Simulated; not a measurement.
Runs of the program on CoPd. It takes space group R-3m (No. 166, trigonal). The conventional cell has a = 2.692 Å, b = 2.692 Å, c = 12.882 Å, α = 90.00°, β = 90.00°, γ = 120.00°. Around Pd (site symmetry -3m) lie 6 Co at 2.65 Å and 6 Pd at 2.69 Å. Co (site symmetry -3m) is surrounded by 6 Pd at 2.65 Å and 6 Co at 2.69 Å. The cell comes from a database or a generator and needn't be the stable form of this composition.

| level | gap on the mesh (eV) | pressure (GPa) | moment (μB) | relaxed volume (Å³/atom) |
| --- | --- | --- | --- | --- |
| PBEsol+D3(BJ) | none | 0.0 | 2.16 | 12.40 |
| PBEsol | none | 0.0 | 2.17 | (a) |
| PBEsol+D4 | none | 0.0 | 2.17 | 12.59 |
| PBEsol+D3(BJ)-ATM | none | 0.0 | 2.16 | 12.51 |

Alike in all rows: task relaxation of cell and atoms; potentials or basis built-in PAW; spin collinear, ferromagnetic start; cell relaxed; k mesh 11 × 11 × 11; cutoff (eV) 420; smearing fermi-dirac 0.05 eV.

Question: Fill in the values left out.

Answer: (a) 12.77.

Caveats: the plane-wave basis is chosen anew once the cell has moved, so the energies of steps on either side of that aren't comparable; the PAW data sets come from PBE, with cores solved anew for the run's functional, which leaves a small shift of forces and pressure; pairwise dispersion overbinds metals, which lowers pressure and volume (some runs).

A k mesh can miss the band edges, and the runs leave out spin-orbit coupling on Pd.

A gap of «none» marks a metal or a gap under the smearing width.

Cost: 4 timed runs behind this (inputs of 2 atoms) needed 41 to 46 s of wall time each, on 2 threads of Arm Neoverse V2. For example: PBEsol+D4 cell relaxation, 41 s; PBEsol cell relaxation, 44 s; PBEsol+D3(BJ) cell relaxation, 46 s. Each time covers all that its run computed. The hosts were shared, so the times are rough. The program was a development build.
